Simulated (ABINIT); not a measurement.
Runs of ABINIT 10.8.3 (patched build) on FeSb. The structure is hexagonal, space group P6_3/mmc (No. 194). The conventional cell has a = 4.060 Å, b = 4.060 Å, c = 5.130 Å, α = 90.00°, β = 90.00°, γ = 120.00°. Sb (site symmetry -6m2) is surrounded by 6 Fe at 2.67 Å. Fe (site symmetry -3m) has 2 Fe at 2.56 Å and 6 Sb at 2.67 Å as nearest neighbours. 

```tsv
level	potentials or basis	k mesh	gap on the mesh (eV)	moment (μB)
LDA	JTH PAW LDA v2.0	5 × 5 × 3	none	3.01
PBE	JTH PAW PBE v2.0	5 × 5 × 3	none	3.22
PBE	JTH PAW PBE v2.0	3 × 3 × 2	none	2.29
PBEsol	JTH PAW PBE v2.0	3 × 3 × 2	none	(a)
LDA	JTH PAW LDA v2.0	3 × 3 × 2	none	(b)
```

Alike in all rows: task single point; spin collinear, ferromagnetic start; cell as given; cutoff (eV) 463; smearing fermi-dirac 0.05 eV; the mesh is coarse, so values aren't converged.

Task: Fill in the values left out.

Result: (a) 2.33; (b) 2.27.

Caveats: all runs use coarse meshes; only a ferromagnetic start was run, and an antiferromagnetic order may lie lower in energy.

A k mesh can miss the band edges, and the runs leave out spin-orbit coupling on Sb.

A gap of «none» marks a metal or a gap under the smearing width.

Wall time of the runs with 4 atoms in the input: LDA single point (2 runs), 46 to 95 s each; PBE single point (2 runs), 60 s to 2.1 min each; PBEsol single point, 95 s. They ran on one thread of Arm Neoverse V1. Launch command: `abinit run.abi > log 2>&1`. The times give a sense of scale, and aren't a controlled comparison. The hosts were shared with other jobs, which can slow a run.
